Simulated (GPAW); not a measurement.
The system is Co3Sn2S2.

```
Sn Co S
1.0
     2.67869    1.54655    4.37580
    -2.67869    1.54655    4.37580
     0.00000   -3.09309    4.37580
Sn Co S
2 3 2
Direct
  0.00000 0.00000 0.00000
  0.50000 0.50000 0.50000
  0.00000 0.50000 0.00000
  0.50000 0.00000 0.00000
  0.00000 0.00000 0.50000
  0.71700 0.71700 0.71700
  0.28300 0.28300 0.28300
```

Base run:

* Program: GPAW 26.7.0
* Functional: LDA
* Potentials or basis: the program's PAW data sets (release 1.2.1) made for this functional
* Cutoff: 450 eV
* Basis: pw
* k mesh: 5 × 5 × 5
* Occupations: fermi-dirac, width 0.05 eV
* Spin: collinear spin, ferromagnetic start
* Starting moments: [0.0, 0.0, 3.0, 3.0, 3.0, 0.0, 0.0] μB

Its results: band gap on the k mesh none (metal or under the smearing width); pressure -13.1 GPa; net moment 0.76 μB per cell; site moments Sn -0.00; Co +0.26; S +0.01 μB; largest force 0.946 eV/Å.

Question: The run is repeated on the same cell with these changes: functional from LDA to PBEsol; potentials or basis from the program's PAW data sets (release 1.2.1) made for this functional to PAW data sets generated in the run's folder for this functional. What comes out?

Answer: Band gap on the k mesh none (metal or under the smearing width); pressure -9.1 GPa; net moment 0.94 μB per cell; site moments Sn -0.01, -0.00; Co +0.33; S +0.01 μB; largest force 0.604 eV/Å.

Caveats: the cutoff is short for stress and forces, so pressures can be off by a GPa or more.

Wall times with 7 atoms in the input: LDA single point, 3.3 min; PBEsol single point, 3.7 min. They ran on one thread of Intel Xeon Platinum 8259CL (Skylake/Cascade Lake). Each time covers all that its run computed. The hosts were shared, so the times are rough.
